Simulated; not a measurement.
Input and command of a plane-wave DFT calculation:

```yaml
crystal:
  lattice:
    - [4.098, 0.0, 0.0]
    - [0.0, 4.098, 0.0]
    - [0.0, 0.0, 4.098]
  atoms:
    - { symbol: Rb, position: [0.478648121, 0.5, 0.5] }
    - { symbol: Au, position: [0.0, 0.0, 0.0] }
basis:
  ecutwfc: 500
kpoints:
  mp_grid: { grid: [8, 8, 8] }
hamiltonian:
  xc: r2scan
scf:
  occupations: { method: gaussian, width: 0.05 }
output:
  forces: true
  stress: true
  eigenvalues: true
  write_density: true
  write_potential: true
  elf: true
  volumetric_format: npy
```

```bash
dft run input.yaml --threads 1 --pin off --max-ram 2560MiB --backend cpu --events-out ev --progress --plain --runs-dir out
```

Processor: Arm Neoverse V1, 1 thread, on a host shared with other jobs.

**Question.** How long does it run, and how much memory does it take?

**Answer.** About 25 s on 1 thread of Arm Neoverse V1, with other jobs on the host, peak memory 0.49 GiB. It solves 18 bands at 75 k points (the mesh reduced by symmetry) with about 1743 plane waves, in 6 SCF iterations.
